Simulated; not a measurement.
Crystal: ZrPbO3.

```
Pb Zr O
1.0
     4.20893    0.00000    0.00000
     0.00000    4.20893    0.00000
     0.00000    0.00000    4.20893
Pb Zr O
1 1 3
Direct
  0.50000 0.50000 0.50000
  0.00000 0.00000 0.00000
  0.00000 0.50000 0.00000
  0.00000 0.00000 0.50000
  0.50000 0.00000 0.00000
```

The cell is a database's computed one.

| Item | Value |
| --- | --- |
| Program | unnamed code |
| Task | relaxation of cell and atoms |
| Functional | r2SCAN |
| Dispersion | D3(BJ) |
| Potentials or basis | built-in PAW |
| Cutoff | 500 eV (not typed: the program's choice for these potentials) |
| k mesh | 6 × 6 × 6 |
| Occupations | fermi-dirac, width 0.05 eV |
| Spin | no spin polarisation |

At the start: volume 14.91 Å³/atom.

Q: How do energy, volume and symmetry change on relaxing?

A: It ends after 5 steps and the volume is 14.28 Å³/atom (-4.2 %); space group Pm-3m (No. 221, to 0.05 Å).

The path:
| step | energy change (eV) | largest force (eV/Å) | volume (Å³) |
| --- | --- | --- | --- |
| 1 | 0.0000 | 0.0000 | 74.56 |
| 2 | -0.0518 | 0.0000 | 69.76 |
| 3 | -0.0719 | 0.0000 | 71.51 |
| 4 | -0.0720 | 0.0000 | 71.39 |
| 5 | -0.0706 | 0.0000 | 71.39 |

Final structure:
```cif
data_structure
_symmetry_space_group_name_H-M 'P 1'
_symmetry_Int_Tables_number 1
_cell_length_a 4.1485
_cell_length_b 4.1485
_cell_length_c 4.1485
_cell_angle_alpha 90.000
_cell_angle_beta 90.000
_cell_angle_gamma 90.000
_cell_volume 71.39
loop_
_atom_site_label
_atom_site_type_symbol
_atom_site_fract_x
_atom_site_fract_y
_atom_site_fract_z
_atom_site_occupancy
Pb1 Pb 0.50000 0.50000 0.50000 1
Zr1 Zr 0.00000 0.00000 0.00000 1
O1 O 0.00000 0.50000 0.00000 1
O2 O 0.00000 0.00000 0.50000 1
O3 O 0.50000 0.00000 0.00000 1
```

Caveat: the plane-wave basis is chosen anew once the cell has moved, so the energies of steps on either side of that aren't comparable; the PAW data sets come from PBE, with cores solved anew for the run's functional, which leaves a small shift of forces and pressure; the dispersion damping was fitted for another functional or another form of the correction.

Run time: the r2SCAN+D3(BJ) cell relaxation behind this (5 atoms in its input) took 17 s (wall time) on 2 threads of Arm Neoverse V1, with a peak memory of 0.52 GiB. The command was `dft run input.yaml --threads 2 --pin off --max-ram 5632MiB --backend cpu --events-out ev --progress --plain --runs-dir out`. The host was shared, so the time is rough. The program was a development build.
